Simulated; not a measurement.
Crystal: BaTiO3.

```
CELL_PARAMETERS angstrom
3.99980 0.00000 0.00000
0.00000 3.99980 0.00000
0.00000 0.00000 4.01800
ATOMIC_POSITIONS crystal
Ba 0.00000 0.00000 0.00000
Ti 0.50000 0.50000 0.49000
O 0.00000 0.50000 0.51700
O 0.50000 0.00000 0.51700
O 0.50000 0.50000 0.01900
```

Base run:

| Item | Value |
| --- | --- |
| Program | unnamed code |
| Functional | PBEsol |
| Potentials or basis | all-electron LAPW, scalar-relativistic |
| Cutoff | 400 eV (chosen from the basis error) |
| Basis error allowed | 0.002 eV/atom |
| k mesh | 7 × 7 × 7 |
| Occupations | fermi-dirac, width 0.05 eV |
| Spin | no spin polarisation |
| Hubbard terms | Ti d U = 2 eV |

Its results: band gap on the k mesh 2.10 eV, indirect (least direct gap 2.26 eV); pressure -3.2 GPa; largest force 0.264 eV/Å.

Problem. After a change of settings the same cell gave: band gap on the k mesh 2.34 eV, indirect (least direct gap 2.52 eV); pressure -2.5 GPa; largest force 0.158 eV/Å. Which change was it?
A. functional from PBEsol to r2SCAN; hubbard terms from Ti d U = 2 eV to none
B. functional from PBEsol to revPBE; hubbard terms from Ti d U = 2 eV to none
C. functional from PBEsol to PBE; hubbard terms from Ti d U = 2 eV to none
D. hubbard terms from Ti d U = 2 eV to Ti d U = 4 eV

Solution. D.

Caveats: U is the effective U less J, on atomic orbitals that reach past the spheres; spin-orbit coupling is left out, which moves the levels of the heavy elements; the mesh misses the band edges, which the band path finds closer together.

Timing: 11 timed runs behind this (inputs of 5 atoms) needed 14 to 34 s of wall time each (median 20 s), on 4 threads of various AMD EPYC and Intel Xeon processors. For example: PBE band structure, 14 s; revPBE band structure, 18 s; r2SCAN band structure, 20 s. This isn't a like-for-like benchmark. The hosts were shared with other jobs. The program was a development build.
